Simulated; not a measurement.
**How far is PAW off for HfPt?**

```
Hf Pt
1.0
     3.23000    0.00000    0.00000
     0.00000    3.23000    0.00000
     0.00000    0.00000    3.23000
Hf Pt
1 1
Direct
  0.00000 0.00000 0.00000
  0.50000 0.50000 0.50000
```

Atoms are numbered in the order listed.

The geometry is COD entry 1522741, unchecked; take it as a test cell.

Spin–orbit coupling is left out, though it moves levels of the heavy atoms by tenths of an eV or more.

Levels of theory: DFT, PBE, PAW with the program's default frozen-core files, scalar-relativistic; DFT, PBE, all-electron LAPW, scalar-relativistic.

For PAW: a Γ-centred 11×11×11 k mesh, Fermi–Dirac smearing of 0.03 eV, cutoff 420 eV, no spin polarisation. LAPW targets a basis error of 1 meV/atom. The runs share mesh, smearing and spin set-up. Plane-wave (PAW) pressures include the program's estimate of the Pulay term.

Stress and pressure are positive in compression.

Levels count from the Fermi level.

```
                      quantity     PAW    LAPW
                pressure (GPa)   21.15   21.16
highest filled level at R (eV)  -1.917  -1.916
  lowest empty level at R (eV)   2.565   2.567
highest filled level at X (eV)  -1.222  -1.222
  lowest empty level at X (eV)   0.810   0.809
```

Timing: of two timed runs behind this (inputs of 2 atoms), the shorter took 12 s of wall time and the longer 25 s, on one thread of Intel Xeon 6975P-C (Granite Rapids). Launch command: `dft run input.yaml --threads 1 --pin off --max-ram 2048MiB --backend cpu --events-out ev --progress --plain --runs-dir out`. The hosts were shared, so the times are rough. The program was a development build.
